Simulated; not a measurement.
# AlP: under pressure, part 2 of 2

This session takes AlP and sets out to put it under pressure.

DFT PBE, scalar-relativistic, plane waves, PAW.

**3. Relaxing again at 30 GPa, on a finer mesh**

The COD entry's cell or inner coordinates are ideal or old and differ from later refinements, so a difference from it is no clean test against experiment.

At a set pressure the run lowers the enthalpy E + PV, so the energy alone may rise along the way.

input.yaml

```yaml
crystal:
  lattice:
    - [0.0, 2.5521286559, 2.5521286559]
    - [2.5521286559, 0.0, 2.5521286559]
    - [2.5521286559, 2.5521286559, 0.0]
  atoms:
    - { symbol: Al, position: [0.0, 0.0, 0.0] }
    - { symbol: P, position: [0.75, 0.75, 0.75] }
basis:
  ecutwfc: 420
kpoints:
  mp_grid: { grid: [10, 10, 10] }
hamiltonian:
  xc: pbe
scf:
  occupations: { method: fixed }
output:
  forces: true
  stress: true
  eigenvalues: true
relax:
  adjacent_minimum: "off"
  f_tol: 0.001
  max_steps: 60
  cell: { stress_tol: 0.02, p_target: 30.0 }
```

Started as:

```
> dft run input.yaml --threads 1 --pin off --max-ram 3072MiB --backend cpu --events-out ev --progress --plain --runs-dir out
```

Output, cut to the lines that bear on the results:

```text
Warning: RAYON_NUM_THREADS=1 ignored (pool sized by the plan → 1); use --threads N
[...]
Pseudopotentials: kind: paw
Pseudopotential: Al, paw, valence charge 3, recommended cutoff 420 eV (normal), Al.paw
Pseudopotential: P, paw, valence charge 5, recommended cutoff 420 eV (normal), P.paw
Functional definition: PBE
[...]
Crystal: 2 atoms, lattice volume = 33.246 Å³
Basis set: ecut = 420 eV, 645 PW (Γ), exchange–correlation on 50×50×50 points (8 copies of the dense FFT grid, shifted against one another)
Bands: 8, of which v1, the nominal top of the filled ones, is band 4 counted from 1 (3 counted from 0)
Symmetry: 24 space group operations
Space group: F-43m (ITA 216), of the structure as read, at distance tolerance 3.2e-5 Å
k-points: 47 of 1000 (time reversal used)
[...]
E sigma→0 (E₀):  -1293.785262 eV
Fermi energy:    7.188164 eV
[...]
--- Forces (eV/Å), atoms counted from 1 ---
  atom   1  Al    -0.00000000     0.00000000     0.00000000
  atom   2  P      0.00000000    -0.00000000     0.00000000
[...]
--- Stress (GPa, compression-positive) ---
       29.985048      -0.000000      -0.000000
        0.000000      29.985048       0.000000
       -0.000000       0.000000      29.985048
  P = ⅓ Tr σ = 29.9850 GPa (299.850 kbar)
--- Band table (eV; the first three rows and the last of 47) ---
  k-point 0: bands = ["-5.5969", "7.1882", "7.1882", "7.1882", "12.0142", "12.0142", "12.0142", "12.2827"]
[...]
--- Relaxed structure (1 steps of the walk, 1 accepted, 1 SCFs on fresh bases) ---
  F+E_penalty+E_count = -1293.78526248 eV   max|allowed force component| = 1.480e-16 eV/Å   (the final SCF, on the basis selected at the relaxed cell)
  cell:  # Å, volume = 33.2459 Å³
    - [0.0, 2.5521286559, 2.5521286559]
    - [2.5521286559, 0.0, 2.5521286559]
    - [2.5521286559, 2.5521286559, 0.0]
  atoms:
    - { symbol: Al, position: [0.0, 0.0, 0.0] }
    - { symbol: P, position: [0.75, 0.75, 0.75] }
```

It took 9.4 s on 1 thread of Intel Xeon at 2.50GHz (Skylake/Cascade Lake), shared host; peak memory 0.32 GiB.

The steps of the relaxation:

| step | energy from step 1 (eV/cell) | largest force component (eV/Å) | pressure (GPa) | volume (Å³) |
| --- | --- | --- | --- | --- |
| 1 | 0.0000 | 0.0000 | 29.99 | 33.25 |
| 2 | 0.0000 | 0.0000 | 29.99 | 33.25 |

Step 1 is the start. Step 2 repeats the geometry before it on a plane-wave basis chosen anew for that cell, so its energy need not be comparable with the rows above.

Lengths and angles in the start's conventional setting:

«Before» is this run's own start.

|  | before | after | change |
| --- | --- | --- | --- |
| a (Å) | 5.104 | 5.104 | 0.0 % |
| b (Å) | 5.104 | 5.104 | 0.0 % |
| c (Å) | 5.104 | 5.104 | 0.0 % |
| volume (Å³/atom) | 16.62 | 16.62 | 0.0 % |
| shortest distance (Å) | 2.210 | 2.210 | 0.0 % |
| space group (0.01 Å) | F-43m | F-43m | same |

Forces and stress were held to the start's 24 operations: a distortion of lower symmetry was not tested.

**4. The same system, input altered**

input.yaml: that of step 3 with these lines changed.

```diff
@@ -16,10 +16,7 @@
   occupations: { method: fixed }
+  max_iter: 80
 output:
   forces: true
+  eigenvalues: true
   stress: true
-  eigenvalues: true
-relax:
-  adjacent_minimum: "off"
-  f_tol: 0.001
-  max_steps: 60
-  cell: { stress_tol: 0.02, p_target: 30.0 }
+total_charge: -6
```

Started as:

```
> dft run input.yaml --threads 1 --pin off --max-ram 3072MiB --backend cpu --events-out ev --progress --plain --runs-dir out
```

Output, cut to the lines that bear on the results:

```text
Warning: RAYON_NUM_THREADS=1 ignored (pool sized by the plan → 1); use --threads N
[...]
[... 4 set-up lines as earlier in the session ...]
[...]
Crystal: 2 atoms, lattice volume = 33.246 Å³
Basis set: ecut = 420 eV, 645 PW (Γ), exchange–correlation on 50×50×50 points (8 copies of the dense FFT grid, shifted against one another)
Bands: 11, of which v1, the nominal top of the filled ones, is band 7 counted from 1 (6 counted from 0)
[... 2 set-up lines as earlier in the session ...]
k-points: 47 of 1000 (time reversal used)
[...]
SCF iter   1: F=—  HF=-1242.558635 eV  |F-HF|=—  |Δ(HF+E_count)|=         —  Δρ=2.70e-1  dr2=4.21e1  ethr=1.77e-3  ⟨swp⟩=4.2  Hψ=2903  notcnv=0  defer=43
[...]
SCF iter   8: F=-1226.156438 eV  HF=-1226.156438 eV  |F-HF|=1.09e-11  |Δ(HF+E_count)|=  1.75e-11  Δρ=4.53e-7  dr2=4.56e-11  ethr=2.18e-11  ⟨swp⟩=1.7  Hψ=1592  notcnv=0
WARN: a fill by count may have filled part of one level: at k-index 0 the highest filled band, 10.273670 eV, and the lowest empty band, 10.273670 eV, stand 5.329e-15 eV apart, within the solve's uncertainty, 3.162e-4 eV. If they are one level, whatever splits it, however little, can move [...]
SCF converged after 8 iterations
Free energy (F): -1226.156438 eV
[...]
E sigma→0 (E₀):  -1226.156438 eV
Fermi energy:    18.001856 eV
[...]
--- Forces (eV/Å), atoms counted from 1 ---
  atom   1  Al     0.00000000    -0.00000000    -0.00000000
  atom   2  P      0.00000000     0.00000000    -0.00000000
[...]
--- Stress (GPa, compression-positive) ---
      -28.710669       0.000000      -0.000000
       -0.000000     -28.710669       0.000000
       -0.000000       0.000000     -28.710669
  P = ⅓ Tr σ = -28.7107 GPa (-287.107 kbar)
--- Band table (eV; the first three rows and the last of 47) ---
  k-point 0: bands = ["-7.1723", "6.0831", "6.0831", "6.0831", "10.2670", "10.2737", "10.2737", "10.2737", "14.4625", "14.4625", "16.1790"]
[...]
```

It took 7.1 s on 1 thread of Intel Xeon at 2.50GHz (Skylake/Cascade Lake), shared host; peak memory 0.3 GiB.

**5. Checking the result**

The run converged and reported no error, with warnings (band overlap at count, metallic iterate, unresolved pair at count). It gives a pressure of -29 GPa, far from the sound run.

In the input, total_charge is -6. The typed charge changes the electron count, so this is no longer the system that was meant.

To undo it: delete total_charge (the default then holds).

```csv
run,ending,energy change,pressure (GPa),gap (eV),force (eV/Å),cycles,time
step 3,converged,-,30.0,1.10,0.00,11,9.4 s
altered,converged,not comparable,-28.7,0.00,0.00,8,7.1 s
```

A change of charge puts the total energy on another scale; the pressure goes from 30.0 to -28.7 GPa and the Fermi level moves into a band, so no gap parts filled from empty levels (it was 1.10 eV). A charged periodic cell is neutralised by a uniform background, so its energy and pressure also depend on the cell's size.

**6. Phonons at Γ at 30 GPa**

input.yaml: that of step 3 with these lines changed.

```diff
@@ -17,9 +17,7 @@
 output:
-  forces: true
-  stress: true
   eigenvalues: true
-relax:
-  adjacent_minimum: "off"
-  f_tol: 0.001
-  max_steps: 60
-  cell: { stress_tol: 0.02, p_target: 30.0 }
+phonons:
+  method: dfpt
+  dielectric: true
+  rigid_motions: translations
+  eigenvectors: true
```

Started as:

```
> dft run input.yaml --threads 1 --pin off --max-ram 3072MiB --backend cpu --events-out ev --progress --plain --runs-dir out
```

Output:

```text
Warning: RAYON_NUM_THREADS=1 ignored (pool sized by the plan → 1); use --threads N
[... 9 set-up lines as earlier in the session ...]
Crystal: 2 atoms, lattice volume = 33.246 Å³
Basis set: ecut = 420 eV, 645 PW (Γ), exchange–correlation on 50×50×50 points (8 copies of the dense FFT grid, shifted against one another)
Bands: 8, of which v1, the nominal top of the filled ones, is band 4 counted from 1 (3 counted from 0)
[... 1 set-up line as earlier in the session ...]
k-points: 171 of 1000 (irreducible under 4 space group operations, time reversal used)
[... 8 set-up lines as earlier in the session ...]
SCF iter   1: F=—  HF=-1293.785177 eV  |F-HF|=—  |Δ(HF+E_count)|=         —  Δρ=8.47e-4  dr2=1.51e-4  ethr=1.77e-3  ⟨swp⟩=5.2  Hψ=10065  notcnv=0  defer=320
preconditioner: auto → none  [insulator: Δε(μ)=1.097 eV  Ē_g=10.959 eV  n_scr=8 (ndim 8)  ℏωp=18.2 eV  f_vac=0.000  ε∞_Penn≈3.8]
SCF iter   2: F=—  HF=-1293.785212 eV  |F-HF|=—  |Δ(HF+E_count)|=   3.54e-5  Δρ=4.15e-4  dr2=2.68e-5  ethr=1.89e-6  ⟨swp⟩=3.0  Hψ=4077  notcnv=0  defer=332
SCF iter   3: F=—  HF=-1293.785263 eV  |F-HF|=—  |Δ(HF+E_count)|=   5.08e-5  Δρ=1.06e-4  dr2=3.94e-6  ethr=3.35e-7  ⟨swp⟩=2.0  Hψ=2313  notcnv=0  defer=330
SCF iter   4: F=—  HF=-1293.785263 eV  |F-HF|=—  |Δ(HF+E_count)|=   6.43e-7  Δρ=3.10e-5  dr2=1.99e-7  ethr=4.93e-8  ⟨swp⟩=2.3  Hψ=2096  notcnv=0  defer=286
SCF iter   5: F=—  HF=-1293.785262 eV  |F-HF|=—  |Δ(HF+E_count)|=   7.89e-8  Δρ=9.67e-6  dr2=2.46e-8  ethr=2.49e-9  ⟨swp⟩=2.7  Hψ=2152  notcnv=0  defer=279
SCF iter   6: F=—  HF=-1293.785262 eV  |F-HF|=—  |Δ(HF+E_count)|=   2.82e-9  Δρ=1.48e-6  dr2=8.93e-10  ethr=3.08e-10  ⟨swp⟩=2.0  Hψ=1925  notcnv=0  defer=279
SCF iter   7: F=-1293.785262 eV  HF=-1293.785262 eV  |F-HF|=4.16e-11  |Δ(HF+E_count)|=  2.93e-10  Δρ=4.62e-7  dr2=6.88e-11  ethr=1.25e-12  ⟨swp⟩=11.5  Hψ=11268  notcnv=0
SCF 1 converged in 7 iterations: F = -1293.785262 eV  dr2 = 6.88e-11
NSCF: frozen V_eff on 2 k-points
DFPT response loops at Γ: preconditioner auto → none (the input reference at scf.mixing.eps_inf says where Resta's filter doesn't serve); β = 0.50; Broyden in place of MSR1
── the response to a field inside a basis, on 10×10×10 k-points: an SCF that follows is theirs, and a resumed run solves both again ──
Bands: 5, of which v1, the nominal top of the filled ones, is band 4 counted from 1 (3 counted from 0)
k-points: 110 of 1000 (irreducible under 6 space group operations, time reversal used)
[... 2 set-up lines as earlier in the session ...]
Eigensolver: Dense (110 Hₖ)
SCF iter   1: F=—  HF=-1293.785139 eV  |F-HF|=—  |Δ(HF+E_count)|=         —  Δρ=6.13e-5  dr2=2.13e-7  ethr=1.00e-1
preconditioner: auto → none  [insulator: Δε(μ)=1.272 eV  Ē_g=8.481 eV  n_scr=8 (ndim 8)  ℏωp=18.2 eV  f_vac=0.000  ε∞_Penn≈5.6]
SCF iter   2: F=-1293.785140 eV  HF=-1293.785140 eV  |F-HF|=2.37e-7  |Δ(HF+E_count)|=   6.44e-7  Δρ=3.17e-5  dr2=4.66e-8  ethr=2.66e-9
SCF 1 converged in 2 iterations: F = -1293.785140 eV  dr2 = 4.66e-8
DFPT response loops at Γ: mixed as the last ones told, above
SCF converged after 7 iterations
Free energy (F): -1293.785262 eV
Harris-Foulkes:  -1293.785262 eV  (|F-HF|=4.16e-11)
Internal energy: -1293.785262 eV  (E = F + TS)
E sigma→0 (E₀):  -1293.785262 eV
Fermi energy:    7.188165 eV
--- Per-component energies (eV) ---
  E_band       = 17.712498
  E_kinetic    = 101.218886
  E_local      = -67.269796  (includes V_loc(G=0)·N_el)
  E_nonlocal   = 47.065787
  E_hartree    = 21.327735
  E_xc         = -104.479563
  E_vxc        = -93.838818  (∫ρ·V_xc dr)
  E_paw        = -1037.828720  (= ΣΔE_a)
  E_vpaw       = -12.119052  (= ΣTr[D̂ρ^β])
  E_aug_tail   = -0.000000  (compensation charges beyond the density's cutoff)
  E_ewald      = -253.819592
  E_smearing   = -0.000000  (= −TS)
  E_closure    = 0.000000  (closes the sum)
  Σ components = -1293.785262   (vs F -1293.785262, Δ=0.00e0)
--- Band table (eV; the first three rows and the last of 171) ---
  k-point 0: bands = ["-5.5969", "7.1882", "7.1882", "7.1882", "12.0142", "12.0142", "12.0142", "12.2827"]
  k-point 1: bands = ["-5.4592", "6.2748", "7.0699", "7.0699", "11.8782", "12.2480", "12.2480", "13.1232"]
  k-point 2: bands = ["-5.0574", "4.5126", "6.8073", "6.8073", "11.4798", "12.6010", "12.6010", "14.7757"]
  k-point 170: bands = ["-2.5178", "1.6662", "3.0941", "4.1815", "11.3594", "13.0213", "14.1756", "14.9911"]
--- Phonons (Γ-DFPT): 2 representative perturbations + reference, on 171 of 1000 k-points (Σ response iterations 6) ---
  k mesh reduced under 4 symmetry operations, with k and −k counted as one. Each operation leaves every solved perturbation unchanged. A smaller set is not considered because the run solves the response to a homogeneous field
  ASR residual: 1.618e-4 → 0.000e0 eV/Å²; symmetrization residual: 1.484e-7 eV/Å²
  ASR residual per site (eV/Å²): 1.08e-5 1.62e-4
  Γ frequencies (cm⁻¹): 0.00 0.00 0.00 557.50 557.50 557.50
  ε∞ (high-frequency dielectric tensor):
        8.186230     0.000000    -0.000000
        0.000000     8.186230     0.000000
       -0.000000     0.000000     8.186230
  ε⁰ (static dielectric tensor: ions relaxed, cell fixed):
        9.666868     0.000000    -0.000000
        0.000000     9.666868    -0.000000
       -0.000000    -0.000000     9.666868
  ε⁰ − ε∞ (ionic part):
        1.480639    -0.000000    -0.000000
       -0.000000     1.480639    -0.000000
       -0.000000    -0.000000     1.480639
  softest optical mode at Γ: 557.50 cm⁻¹; the repairs (sum rule, projections) moved no ω² at Γ by more than (1.20 cm⁻¹)²
  Born effective charges Z* (e; rows j = field, columns β = displacement):
    site 0:
         2.11743   -0.00000   -0.00000
        -0.00000    2.11743    0.00000
        -0.00000    0.00000    2.11743
    site 1:
        -2.11743    0.00000    0.00000
         0.00000   -2.11743   -0.00000
         0.00000   -0.00000   -2.11743
  Z* charge neutrality: 2.436e-4 e pre-enforcement
  solved inside a basis spanned on kpoints, on 10×10×10 k-points, its susceptibility summed on 14×14×14: ε∞ is read to err by 2.2e-2, Z* by 7.0e-3 e (field_mesh: kpoints solves on kpoints); Z* is corrected for what the basis lacks
  optical modes at Γ without the LO–TO term, one row a degenerate level:
      ω (cm⁻¹)  modes    IR ((D/Å)²/amu)
        557.50      3            21.5195
  optical modes at Γ + LO–TO along q̂ = [1.0000, 0.0000, 0.0000]:
      ω (cm⁻¹)  modes    IR ((D/Å)²/amu)
        557.50      2            14.3463
        605.82      1             7.1732
  optical modes at Γ + LO–TO along q̂ = [0.0000, 1.0000, 0.0000]:
      ω (cm⁻¹)  modes    IR ((D/Å)²/amu)
        557.50      2            14.3463
        605.82      1             7.1732
  optical modes at Γ + LO–TO along q̂ = [0.0000, 0.0000, 1.0000]:
      ω (cm⁻¹)  modes    IR ((D/Å)²/amu)
        557.50      2            14.3463
        605.82      1             7.1732
```

Run time: 90 s. Hardware: 1 thread of Intel Xeon at 2.50GHz (Skylake/Cascade Lake), shared host; peak memory 0.49 GiB.

The optical modes at Γ, the three translations left out and without the macroscopic field of LO modes (i: imaginary):

```csv
cm⁻¹,THz,modes,IR intensity ((D/Å)²/amu)
558,16.71,3,21.52
```

Born effective charges (e), diagonal parts, one row a distinct site:

```csv
atom,Z*xx,Z*yy,Z*zz,mean
Al1,2.12,2.12,2.12,2.12
P2,-2.12,-2.12,-2.12,-2.12
```

Each polar mode adds Δε = (4.92064×10⁷/V)·S/ν² along x (S its oscillator strength in e²/amu, ν in cm⁻¹, V = 33.25 Å³):

```csv
ν (cm⁻¹),S_xx,Δε
557.5,0.3109,1.48
```

The sum is 1.48; with ε∞,xx = 8.19 that makes 9.67, and the run's static tensor has 9.67.

For a wave vector along x the longitudinal modes lie at 606 cm⁻¹. The Lyddane–Sachs–Teller product Π(ν_LO/ν_TO)² = 1.18 matches ε0/ε∞ = 1.18.

**7. The pressures side by side**

– marks what wasn't computed in this session; modes, where two pressures or more have them, stand by rank, without the LO field. With fixed occupations a gap that closes under pressure can go unseen.

|  | 0 GPa | 30 GPa |
| --- | --- | --- |
| volume (Å³/atom) | 20.89 | 16.62 |
| gap on the mesh (eV) | 1.63 | 1.10 |
| ε∞, mean | – | 8.19 |
| ε0, mean | – | 9.7 |

**8. Summary of results**

This closing draws on all 2 parts.

| quantity | value |
| --- | --- |
| optical modes at Γ (without the LO field) at 30 GPa | 558 cm⁻¹ |
| ε∞, principal values at 30 GPa | 8.19 |
| volume at 30 GPa | 0.796 of that at rest |
| step 4, run with total_charge -6 (against step 3) | converged, 8 SCF cycles; not a sound result |

**Reading.** All optical modes at Γ at 30 GPa are real, so no distortion that keeps the cell lowers the energy to second order; that says nothing of other wave vectors. At 30 GPa the volume is 20.4 % smaller. The gap on the mesh goes from 1.63 to 1.10 eV. Other phases may be more stable at such pressures.

The gaps are Kohn-Sham values of a semilocal functional, not quasiparticle or optical gaps. Such gaps usually fall short of the measured ones.
